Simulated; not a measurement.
**Lu2InNi2 with hamiltonian.hubbard changed**

Level of theory: PBE, no spin polarisation, scalar-relativistic; plane waves to 420 eV (PAW set soft_2), k-mesh 8×8×10. These are the settings of the reference run.

Cell:

```
In Lu Ni
1.0
     1.93612   -7.04543    0.00000
     1.93612    7.04543    0.00000
     0.00000    0.00000    3.59059
In Lu Ni
1 2 2
Direct
  0.00000 0.00000 0.00000
  0.36013 0.63987 0.50000
  0.63987 0.36013 0.50000
  0.19844 0.80156 0.00000
  0.80156 0.19844 0.00000
```

The reference run of this cell is solved again as a single point with these keys changed:

| key | reference run | changed run |
| --- | --- | --- |
| hamiltonian.hubbard | not typed | {sites: [{species: Ni, l: d, u_eff: 1.0}], double_counting: amf} |

Problem. Does this change matter?

Solution. 

| quantity | reference run | changed run |
| --- | --- | --- |
| pressure (GPa) | 0.0 | 0.0 |
| largest force (eV/Å) | 0.00 | 0.00 |
| gap on the mesh (eV) | 0.00 | 0.00 |

The Hamiltonian isn't the same, so energies aren't compared. It took 13 iterations.

Caveats: the reference run: a metal with Cr, Mn, Fe, Co or Ni was run without spin, and may be magnetic; a single point, atoms not relaxed again; a change of U can also leave the f or d shell in another state.

Timing: of two timed runs behind this (inputs of 5 atoms), the shorter took 9.6 s of wall time and the longer 41 s, on 8 threads of Arm Neoverse V2. Among them: PBE cell relaxation, 41 s. Launch command: `dft run input.yaml --threads 8 --pin off --max-ram 14336MiB --backend cpu --events-out ev --progress --plain --runs-dir out`. The hosts were shared, so the times are rough. The program was a development build.
